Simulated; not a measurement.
What strain does to WN2 (P-6m2)

WN2 (P-6m2) from a database of computed structures, relaxed with r2SCAN. It is hexagonal, P-6m2 (No. 187); conventional cell a = 2.910 Å, c = 3.893 Å, 9.52 Å³ an atom. W has 6 N at 2.09 Å and 6 W at 2.91 Å; N has 1 N at 1.42 Å and 3 W at 2.09 Å.

The axes x, y and z are those of this cell:
```xyz
3
Lattice="2.9100 0.0000 0.0000 -1.4550 2.5202 0.0000 0.0000 0.0000 3.8928" Properties=species:S:1:pos:R:3 pbc="T T T"
W     1.4550    0.8401    1.9464
N     0.0000    0.0000    3.1845
N     0.0000    0.0000    0.7083
```

Unstrained: The PBE gap is indirect, 1.119 eV (H to k = (0.267, 0.267, 1/2)), below the direct gap of 1.407 eV at k = (0.300, 0.300, 1/2). r2SCAN gives an indirect gap of 1.245 eV, from H to k = (0.268, 0.268, -1/2); the least direct gap is 1.542 eV at k = (0.300, 0.300, 1/2). With HSE06 the valence top lies at H and the conduction bottom at k = (0.268, 0.268, -1/2), 1.656 eV higher; the smallest vertical gap, at k = (0.300, 0.300, 1/2), is 1.992 eV. Meshes: PBE 12×12×6, r2SCAN 12×12×6, HSE06 9×9×4. Strains are changes of length per length. After each strain the atoms were relaxed again with r2SCAN within the symmetry that the strain leaves, so tilts or polar shifts that break it weren't tested; points keep the names that they have in the unstrained zone. The values are computed, spin-unpolarised, and not measurements.

Changes of the least gap in eV (an overlap counts as a negative gap):
```csv
strain,volume change (%),space group,PBE,r2SCAN,HSE06,"energy rise, r2SCAN (meV/atom)"
uniaxial -0.35 % along x,-0.3,Amm2,–,-0.005,-0.002,0.2
uniaxial +0.91 % along z,+0.9,P-6m2,–,-0.100,-0.101,2.5
```

Uniaxial -0.35 % along x, other directions held. HSE06: the gap goes from 1.656 to 1.654 eV (-0.002 eV); the edges go from H → (0.268, 0.268, -1/2) to H → (0.464, 0.268, -1/2). Stress change with r2SCAN, compression positive: xx +2.20, yy +0.69, zz +0.71 GPa.

Uniaxial +0.91 % along z, other directions held. HSE06: the gap goes from 1.656 to 1.555 eV (-0.101 eV). Stress change with r2SCAN, compression positive: xx -1.74, yy -1.74, zz -9.20 GPa.

No spin-orbit coupling is included; it can move band edges with weight on the heavy atoms by tenths of an eV.

Where an edge lies off the special points, it is a point of the mesh or the k point where a search put PBE's edge or least direct gap, reused for the other functionals, whose own edges may lie a little apart.

Coordinates of k points refer to the reciprocal vectors of the primitive cell of the runs.

The meshes of the hybrids are coarse, so their gaps aren't converged to the digits shown.

Timing: 10 timed runs behind this (inputs of 3 atoms) took 1.4 to 72 s of wall time each (median 10 s), on 2 to 4 threads of Arm Neoverse N1 or Intel Xeon 6975P-C (Granite Rapids). For example: PBE band structure, 1.4 s on 2 threads; r2SCAN single point (3 runs), 2.5 to 10 s each on 2 to 4 threads; PBE relaxation, 7.1 s on 2 threads; r2SCAN relaxation, 10 s on 2 threads; HSE06 single point (3 runs), 36 to 72 s each on 2 to 4 threads. Launch command of the longest: `dft run input.yaml --threads 4 --pin off --max-ram 3686MiB --backend cpu --events-out ev --progress --plain --runs-dir out`. Each time covers all that its run computed. The hosts were shared, and the program was a development build.
